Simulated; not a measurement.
**NbB2: start and end of a relaxation**

The cell of NbB2 is invented: random cell by space group and Wyckoff sites (P-6m2, No. 187). The dimensions are guesses.

start.cif

```cif
data_structure
_symmetry_space_group_name_H-M 'P-6m2'
_symmetry_Int_Tables_number 187
_cell_length_a 4.1954
_cell_length_b 4.1954
_cell_length_c 4.6395
_cell_angle_alpha 90.000
_cell_angle_beta 90.000
_cell_angle_gamma 120.000
_cell_volume 70.72
loop_
_atom_site_label
_atom_site_type_symbol
_atom_site_symmetry_multiplicity
_atom_site_Wyckoff_symbol
_atom_site_fract_x
_atom_site_fract_y
_atom_site_fract_z
_atom_site_occupancy
Nb1 Nb 1 a 0.00000 0.00000 0.00000 1
Nb2 Nb 1 f 0.66667 0.33333 0.50000 1
B1 B 2 g 0.00000 0.00000 0.37569 1
B2 B 2 h 0.33333 0.66667 0.62351 1
```

These are results of DFT PBE, scalar-relativistic, plane waves, PAW, not measurements. Cutoff 420 eV, Gaussian smearing, Γ-centred meshes. Cell and atoms relax first on a coarse mesh and then on a finer one. In between, the cell is made exact in the group found at 0.06 Å. In metals the finer mesh still leaves noise of several meV/atom or more. The steps can't lower the symmetry of their start. No spin polarisation in the relaxation; trial moments died out in a coarse test.

end.cif

```cif
data_structure
_symmetry_space_group_name_H-M 'P-6m2'
_symmetry_Int_Tables_number 187
_cell_length_a 3.0195
_cell_length_b 3.0195
_cell_length_c 7.6947
_cell_angle_alpha 90.000
_cell_angle_beta 90.000
_cell_angle_gamma 120.000
_cell_volume 60.76
loop_
_atom_site_label
_atom_site_type_symbol
_atom_site_symmetry_multiplicity
_atom_site_Wyckoff_symbol
_atom_site_fract_x
_atom_site_fract_y
_atom_site_fract_z
_atom_site_occupancy
Nb1 Nb 1 a 0.00000 0.00000 0.00000 1
Nb2 Nb 1 f 0.66667 0.33333 0.50000 1
B1 B 2 g 0.00000 0.00000 0.29086 1
B2 B 2 h 0.33333 0.66667 0.74863 1
```

The symmetry stays P-6m2 (No. 187). The volume per atom shrinks by 14.1 %, from 11.8 to 10.1 Å³. The shortest distance goes from 1.15 Å (B–B) to 1.77 Å (B–B). The ratio c/a of the conventional cell changes by a factor of 2.30. The energy falls by about 3.3 eV/atom (the start's value is from the coarse mesh). The end is written in a standard setting, so origin, axes and order of atoms can differ from the start's.

- Volume per atom: 10.13 Å³
- Density: 6.26 g/cm³
- Formation energy: −0.35 eV/atom
- Gap on the 12×12×6 mesh of the 6-atom cell: 0 eV (a metal)

Energies over the elements count from the elements' standard structures at the same level, with no fitted energy shifts.

The last run used Gaussian smearing of 0.10 eV. A structure relaxed within its symmetry needn't be a true minimum. In all, the 3 runs took 74 s on 1 thread of Intel(R) Xeon(R) 6975P-C (Granite Rapids), on a shared host. Another cell of NbB2 relaxed alike, in P6/mmm (a cell as deposited in COD), lies 0.38 eV/atom lower, so this cell isn't the stable form at this level.
